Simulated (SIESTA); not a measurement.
The system is CdTe.

```xyz
4
Lattice="4.6333 0.0000 0.0000 -2.3166 4.0125 0.0000 0.0000 0.0000 7.6024" Properties=species:S:1:pos:R:3 pbc="T T T"
Te    2.3166    1.3375    6.6494
Te    0.0000    2.6750    2.8481
Cd    2.3166    1.3375    3.8040
Cd    0.0000    2.6750    0.0028
```

Measurements of this composition are mostly on another form, of space group No. 216.

Base run:

* Program: SIESTA 5.4.2
* Functional: PBEsol
* Potentials or basis: PseudoDojo 0.4 standard (PBEsol files)
* Basis: DZP (energy shift 0.003 Ry; two zetas on semicore shells)
* Grid cutoff: 800 Ry
* Energy shift: 0.003 Ry
* k mesh: 7 × 7 × 4
* Occupations: fermi-dirac, width 0.05 eV
* Spin: no spin polarisation

Its results: band gap on the k mesh 0.80 eV, direct; pressure -1.6 GPa; largest force 0.005 eV/Å.

Question: The run is repeated on the same cell with these changes: functional from PBEsol to AM05. What comes out?

Answer: Band gap on the k mesh 0.88 eV, direct; pressure -1.2 GPa; largest force 0.007 eV/Å.

Caveats: spin-orbit coupling is left out, which moves the levels of the heavy elements; the basis of atomic orbitals isn't converged, which shifts pressures, moduli and gaps; the potentials were made for another functional, which shifts forces and pressure (some runs).

Wall-clock times with 4 atoms in the input: PBEsol single point, 51 s; AM05 band structure, 54 s. They ran on one thread of Intel Xeon 6975P-C (Granite Rapids). Launch command of the longer: `siesta CdTe.fdf > CdTe.out 2>&1`. Each time covers all that its run computed. The hosts were shared with other jobs, which can slow a run.
